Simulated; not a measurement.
# P: equation of state

An exercise on one series of results from a longer session: the logs are not shown, and one member is left open.

Program: an electronic-structure code. Level of theory: DFT r²SCAN, scalar-relativistic. These are calculated values, not measurements.

**The system as given**

It takes space group R-3m (No. 166, trigonal). The conventional cell has a = 3.451 Å, b = 3.451 Å, c = 9.389 Å, α = 90.00°, β = 90.00°, γ = 120.00°. P (site symmetry 3m) has 3 P at 2.29 Å as nearest neighbours.

Coordinates:

```cif
data_structure
_symmetry_space_group_name_H-M 'P 1'
_symmetry_Int_Tables_number 1
_cell_length_a 3.7102
_cell_length_b 3.7102
_cell_length_c 3.7102
_cell_angle_alpha 55.437
_cell_angle_beta 55.437
_cell_angle_gamma 55.437
_cell_volume 32.29
loop_
_atom_site_label
_atom_site_type_symbol
_atom_site_fract_x
_atom_site_fract_y
_atom_site_fract_z
_atom_site_occupancy
P1 P 0.22708 0.22708 0.22708 1
P2 P 0.77292 0.77292 0.77292 1
```

Structure from a Materials Project entry, not relaxed further.

Atoms are numbered in the order of the input: P1, P2.

Set-up of the first run:

The input, input.yaml:

```yaml
crystal:
  lattice:
    - [1.696469947, 0.9794573806, 3.0766243386]
    - [-1.696469947, 0.9794573806, 3.0766243386]
    - [0.0, -1.9589147612, 3.0766243386]
  atoms:
    - { symbol: P, position: [0.22708025, 0.22708025, 0.22708025] }
    - { symbol: P, position: [0.77291975, 0.77291975, 0.77291975] }
kpoints:
  mp_grid: { grid: [14, 14, 14] }
scf:
  occupations: { method: fermi_dirac, width: 0.05 }
hamiltonian:
  xc: r2scan
  pseudopotentials: { kind: all_electron, lapw: { basis_error: 0.00025 } }
output:
  forces: true
  stress: true
  eigenvalues: true
```

Steps of the session up to this table: Volume × 0.95, LAPW; Volume × 0.95, PAW; Volume × 0.95, crystal datasets; Volume × 0.975, LAPW; Volume × 0.975, PAW; Volume × 1.025, LAPW; Volume × 1.025, PAW; Volume × 1.05, LAPW; Volume × 1.05, PAW; Volume × 1.05, crystal datasets.

One of the session's tables, all rows but one given; the rest of the session is left out.

It belongs to the step «The equation of state». 

| method | volume (Å³/atom) | largest force (eV/Å) |
| --- | --- | --- |
| LAPW | 15.337 | 0.417 |
| LAPW | 15.740 | 0.243 |
| LAPW | 16.144 | 0.069 |
| LAPW | 16.547 | ? |
| LAPW | 16.951 | 0.269 |
| PAW | 15.337 | 0.427 |
| PAW | 15.740 | 0.253 |
| PAW | 16.144 | 0.080 |
| PAW | 16.547 | 0.092 |
| PAW | 16.951 | 0.258 |
| crystal datasets | 15.337 | 0.417 |
| crystal datasets | 16.144 | 0.069 |
| crystal datasets | 16.951 | 0.268 |

**Question.** Estimate the row for LAPW, 16.547.

As computed: largest force (eV/Å): 0.103. In the column «largest force (eV/Å)» it lies between PAW, 16.547 (0.092) and LAPW, 15.740 (0.243).

Caveats from the session: Warnings in the runs' records: crystal datasets made, printed levels off.

Time and hardware: 13 timed runs behind this (inputs of 2 atoms) took 15 to 74 s of wall time each (median 38 s), on one thread (processor not recorded). The program was a development build.
